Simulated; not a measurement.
Compressing ZrGeSe

The calculation used DFT PBEsol, scalar-relativistic, plane waves, PAW. (420 eV cutoff, 10×10×4 k-mesh, Gaussian smearing of 0.10 eV, no spin polarisation)

Reference structure (relaxed):

```yaml
crystal:
  lattice:
    - [3.68056, 0.00000, 0.00000]
    - [0.00000, 3.68056, 0.00000]
    - [0.00000, 0.00000, 8.26831]
  atoms:
    - { symbol: Zr, position: [0.00000, 0.50000, 0.26310] }
    - { symbol: Zr, position: [0.50000, 0.00000, 0.73690] }
    - { symbol: Ge, position: [0.00000, 0.00000, 0.00000] }
    - { symbol: Ge, position: [0.50000, 0.50000, 0.00000] }
    - { symbol: Se, position: [0.00000, 0.50000, 0.61995] }
    - { symbol: Se, position: [0.50000, 0.00000, 0.38005] }
```

Cell and atoms are relaxed at each pressure within the symmetry of the start, at zero temperature, so transitions that lower the symmetry aren't seen. The k-mesh given is that at zero pressure and may differ at others. a, b and c are the lengths of the cell vectors above.

| P (GPa) | V (Å³/atom) | V/V0 | a (Å) | b (Å) | c (Å) |
| --- | --- | --- | --- | --- | --- |
| -1 | 18.82 | 1.008 | 3.690 | 3.690 | 8.296 |
| 0 | 18.67 | 1.000 | 3.681 | 3.681 | 8.268 |
| 1 | 18.51 | 0.992 | 3.671 | 3.671 | 8.240 |
| 4 | 18.09 | 0.969 | 3.644 | 3.644 | 8.173 |
| 12 | 17.15 | 0.919 | 3.582 | 3.582 | 8.022 |
| 25 | 16.04 | 0.859 | 3.503 | 3.503 | 7.843 |
| 50 | 14.60 | 0.782 | 3.394 | 3.394 | 7.602 |
| 90 | 13.13 | 0.703 | 3.277 | 3.277 | 7.333 |

What bulk modulus and pressure derivative fit these points?

A third-order Birch–Murnaghan fit gives B0 = 119 GPa and B0' = 4.3.

Which cell vector or vectors give way most up to 90 GPa?

c: the changes are a -11.0 %, b -11.0 %, c -11.3 %.

Time and hardware: 8 of the runs behind this (inputs of 6 atoms) needed 1.8 to 3.2 min of wall time each (median 2.3 min), on one thread of Arm Neoverse V1 or Arm Neoverse V2. Of these: PBEsol cell relaxation, 2.8 min. Launch command: `dft run input.yaml --threads 1 --pin off --max-ram 2560MiB --backend cpu --events-out ev --progress --plain --runs-dir out`. The hosts were shared with other jobs. The program was a development build.
